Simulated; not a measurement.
## How much do the gradients of ZnS with Br replacing S depend on the method?

Cell: a supercell of ZnS (wurtzite type, P6_3mc) built from a structure deposited in the COD, with the ions relaxed around the defect (PBE).

```yaml
crystal:
  lattice:
    - [7.62200, 0.00000, 0.00000]
    - [-3.81100, 6.60085, 0.00000]
    - [0.00000, 0.00000, 12.46800]
  atoms:
    - { symbol: Zn, position: [0.16667, 0.33333, 0.97432] }
    - { symbol: Zn, position: [0.16667, 0.33333, 0.50366] }
    - { symbol: Zn, position: [0.16453, 0.83226, 0.00041] }
    - { symbol: Zn, position: [0.16474, 0.83237, 0.50553] }
    - { symbol: Zn, position: [0.66774, 0.33547, 0.00041] }
    - { symbol: Zn, position: [0.66763, 0.33526, 0.50553] }
    - { symbol: Zn, position: [0.66774, 0.83226, 0.00041] }
    - { symbol: Zn, position: [0.66763, 0.83237, 0.50553] }
    - { symbol: Zn, position: [0.34941, 0.15059, 0.26052] }
    - { symbol: Zn, position: [0.33428, 0.16572, 0.74999] }
    - { symbol: Zn, position: [0.34941, 0.69881, 0.26052] }
    - { symbol: Zn, position: [0.33428, 0.66855, 0.74999] }
    - { symbol: Zn, position: [0.80119, 0.15059, 0.26052] }
    - { symbol: Zn, position: [0.83145, 0.16572, 0.74999] }
    - { symbol: Zn, position: [0.83333, 0.66667, 0.25781] }
    - { symbol: Zn, position: [0.83333, 0.66667, 0.75270] }
    - { symbol: Br, position: [0.16667, 0.33333, 0.18741] }
    - { symbol: S, position: [0.16667, 0.33333, 0.69043] }
    - { symbol: S, position: [0.16283, 0.83142, 0.18861] }
    - { symbol: S, position: [0.16552, 0.83276, 0.69092] }
    - { symbol: S, position: [0.66858, 0.33717, 0.18861] }
    - { symbol: S, position: [0.66724, 0.33448, 0.69092] }
    - { symbol: S, position: [0.66858, 0.83142, 0.18861] }
    - { symbol: S, position: [0.66724, 0.83276, 0.69092] }
    - { symbol: S, position: [0.33378, 0.16622, 0.44267] }
    - { symbol: S, position: [0.33581, 0.16419, 0.93851] }
    - { symbol: S, position: [0.33378, 0.66756, 0.44267] }
    - { symbol: S, position: [0.33581, 0.67162, 0.93851] }
    - { symbol: S, position: [0.83244, 0.16622, 0.44267] }
    - { symbol: S, position: [0.82838, 0.16419, 0.93851] }
    - { symbol: S, position: [0.83333, 0.66667, 0.44200] }
    - { symbol: S, position: [0.83333, 0.66667, 0.94018] }
```

Sites (sets of like atoms) are named by element and the number of their first atom in this list.

First run. Level of theory: DFT, PBE, plane waves and PAW, scalar-relativistic, 420 eV cutoff, Γ-centred 3×3×2 k-points, Fermi–Dirac smearing 0.01 eV, cell charge +1.

```tsv
site	atom	V_zz (10²¹ V/m²)	η
Zn1	1	10.18	0.00
Zn2	2	-0.49	0.00
Zn3	3	0.97	0.78
Zn4	4	-0.84	0.70
Zn9	9	8.39	0.12
Zn10	10	0.99	0.72
Zn15	15	-1.69	0.00
Br	17	-1.40	0.00
S18	18	0.68	0.00
S19	19	1.56	0.39
S25	25	1.76	0.08
S26	26	1.46	0.44
S31	31	0.83	0.00
S32	32	-0.32	0.00
```

Second run. The same atoms and settings, except that the functional is r2SCAN and the cutoff is 500 eV.

Question: What does the second run give?

Answer: 

```
site  atom   V_zz     η  change of V_zz
 Zn1     1  10.48  0.00           +0.30
 Zn2     2  -0.50  0.00           -0.01
 Zn3     3   1.01  0.77           +0.04
 Zn4     4  -0.86  0.70           -0.02
 Zn9     9   8.64  0.12           +0.25
Zn10    10   1.02  0.71           +0.03
Zn15    15  -1.72  0.00           -0.03
  Br    17  -1.34  0.00           +0.06
 S18    18   0.64  0.00           -0.04
 S19    19   1.49  0.46           -0.07
 S25    25   1.70  0.09           -0.06
 S26    26   1.40  0.40           -0.06
 S31    31   0.78  0.00           -0.05
 S32    32  -0.30  0.00           +0.02
```

The largest change of V_zz is on Zn1, from 10.18 to 10.48. In per cent, |V_zz| changes by +2 to +4 on Zn, -4 on Br, -6 to -3 on S (all sites that start above 0.5). The table leaves out 2 of the 16 sites, with |V_zz| up to 0.47; their tensors move by 0.01 at most along any direction. The statements above cover all sites.

The defect repeats with the cell of 32 atoms, so it feels its images: sites between two images don't show the values beside a lone defect, and zeros or small values of η there can come from the images' arrangement. S and Zn carry a gradient in the pure host already, so the values there aren't the defect's effect alone. The relaxation keeps the site symmetry 3m of the start, so the impurity can move only along its axis; a start off the site could end lower. A uniform background compensates the cell's charge.
For the second run: With these PAW files V_zz is typically within 2 to 3 % of all-electron values, but misses above 10 % occur on Zn.

Time and hardware: of two timed runs behind this (inputs of 32 atoms), the shorter took 4.7 min of wall time and the longer 6.4 min, on one thread of Arm Neoverse V2. Launch command: `dft run input.yaml --threads 1 --pin off --max-ram 3072MiB --backend cpu --events-out ev --progress --plain --runs-dir out`. The machines were shared with other jobs. The program was a development build.
